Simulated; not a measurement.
A sound run on MnRh (Pm-3m), volume scaled by 0.95 (DFT, PBE, PAW with the program's default frozen-core files, scalar-relativistic):

```yaml
crystal:
  lattice:
    - [2.9923968107, 0.0, 0.0]
    - [0.0, 2.9923968107, 0.0]
    - [0.0, 0.0, 2.9923968107]
  atoms:
    - { symbol: Mn, position: [0.0, 0.0, 0.0], spin: 4.0 }
    - { symbol: Rh, position: [0.5, 0.5, 0.5] }
magnetization:
  spin_polarized: true
kpoints:
  mp_grid: { grid: [13, 13, 13] }
scf:
  occupations: { method: fermi_dirac, width: 0.05 }
hamiltonian:
  xc: pbe
  pseudopotentials: { kind: paw }
output:
  forces: true
  stress: true
  eigenvalues: true
  populations: true
  write_density: true
  write_potential: true
  elf: true
  volumetric_format: npy
```

It converged in 12 iterations. Site moments (μB): Mn1 3.38, Rh2 0.57. Cell moment 4.04 μB. Pressure 8.01 GPa.

The input is then changed, output keys apart:

```diff
-  pseudopotentials: { kind: paw }
+  pseudopotentials: { kind: nc }
+accuracy: high
```

Task: What does the program do with it?

Result: The calculation finished and met its thresholds. Free energy -6253.0421 eV against -10302.0265 eV (not comparable, since the functional, the files or the filling changed), cell moment 4.04 μB, pressure 7.96 GPa.
```
Engine: dft
Pseudopotentials: kind: nc
Pseudopotential: Mn, nc, valence charge 15, recommended cutoff 1306.14654 eV (normal), Mn.nc.paw
Pseudopotential: Rh, nc, valence charge 17, recommended cutoff 1197.300995 eV (normal), Rh.nc.paw
Functional definition: PBE
  parameter kappa = 0.804
  parameter beta = 0.06672455060314922
  exchange = pbe_x(kappa = kappa, mu = beta*pi^2/3)
  correlation = pbe_c(beta = beta)
Crystal: 2 atoms, lattice volume = 26.795 Å³
Basis set: ecut = 1306.14654 eV, 2897 PW (Γ), exchange–correlation on 90×90×90 points (8 copies of the dense FFT grid, shifted against one another)
Bands: 22, of which v1, the nominal top of the filled ones, is band 16 counted from 1 (15 counted from 0)
Symmetry: 48 space group operations
Space group: Pm-3m (ITA 221), of the structure as read, at distance tolerance 3.0e-5 Å
Magnetic group: BNS 221.92 (UNI 1594), of the structure as read, at distance tolerance 3.0e-5 Å
k-points: 84 of 2197
Non-local potential: Mn, projectors of the file, l = 0: 2, l = 1: 2, l = 2: 2
Non-local potential: Rh, projectors of the file, l = 0: 2, l = 1: 2, l = 2: 2
Initial density: superposition of atomic densities (chi_scale 0.1, normalization cell)
Starting moments: Σ|m| = 4 μB on 1 of 2 sites
Initial wavefunctions: pseudopotential atomic-orbital guess
Functional: x = pbe(κ = 0.804, μ = 0.2195149727645171), c = pbe(β = 0.06672455060314922)
[...]
  E_closure    = -0.000000  (closes the sum)
  Σ components = -6253.042130   (vs F -6253.042130, Δ=0.00e0)
--- Forces (eV/Å), atoms counted from 1 ---
  atom   1  Mn    -0.00000000    -0.00000000     0.00000000
  atom   2  Rh     0.00000000    -0.00000000     0.00000000
  max |Σ_I F_I| component: 9.20e-30 eV/Å
--- Stress (GPa, compression-positive) ---
        7.958996       0.000000       0.000000
       -0.000000       7.958996       0.000000
        0.000000       0.000000       7.958996
  P = ⅓ Tr σ = 7.9590 GPa (79.590 kbar)
--- Band table (eV; the first three rows and the last of 168) ---
  k-point 0 ↑: bands = ["-60.9726", "-58.9217", "-29.8162", "-29.8162", "-29.8162", "-26.7569", "-26.7569", "-26.7569", "11.5992", "14.1029", "14.1029", "16.9452", "16.9452", "16.9452", "18.5916", "18.5916", "20.0612", "20.0612", "20.0612", "28.5917", "28.5917", "28.5917"]
  k-point 1 ↑: bands = ["-60.9721", "-58.9214", "-29.8188", "-29.8154", "-29.8154", "-26.7653", "-26.7571", "-26.7571", "11.7190", "14.1584", "14.1778", "16.9434", "16.9434", "16.9849", "18.5192", "18.6198", "19.9118", "19.9118", "20.0113", "27.9851", "28.8724", "28.8724"]
  k-point 2 ↑: bands = ["-60.9709", "-58.9205", "-29.8260", "-29.8130", "-29.8130", "-26.7885", "-26.7576", "-26.7576", "12.0686", "14.3228", "14.3887", "16.9438", "16.9438", "17.1023", "18.3080", "18.7018", "19.5237", "19.5237", "19.8658", "26.5859", "29.6509", "29.6509"]
  k-point 83 ↓: bands = ["-58.3883", "-57.7042", "-26.4524", "-26.4214", "-26.4214", "-26.3404", "-26.3404", "-26.3093", "15.7247", "15.7808", "15.7808", "18.6781", "18.6781", "18.7039", "20.2430", "20.2430", "22.3621", "22.3621", "27.9951", "28.8489", "28.8489", "29.2667"]
--- Löwdin populations: 2 sites ---
  site symbol       q [e]    m [muB]
     0     Mn     14.4611     3.5628
     1     Rh     17.2517     0.5238
  spilling = 0.008973 (of n_electrons = 32.000000)
```

Timing: of two timed runs behind this (inputs of 2 atoms), the shorter took 7.2 s of wall time and the longer 24 s, on one thread of Intel Xeon Platinum 8488C (Sapphire Rapids). Launch command: `dft run input.yaml --threads 1 --pin off --max-ram 3072MiB --backend cpu --events-out ev --progress --plain --runs-dir out`. The hosts were shared with other jobs. The program was a development build.
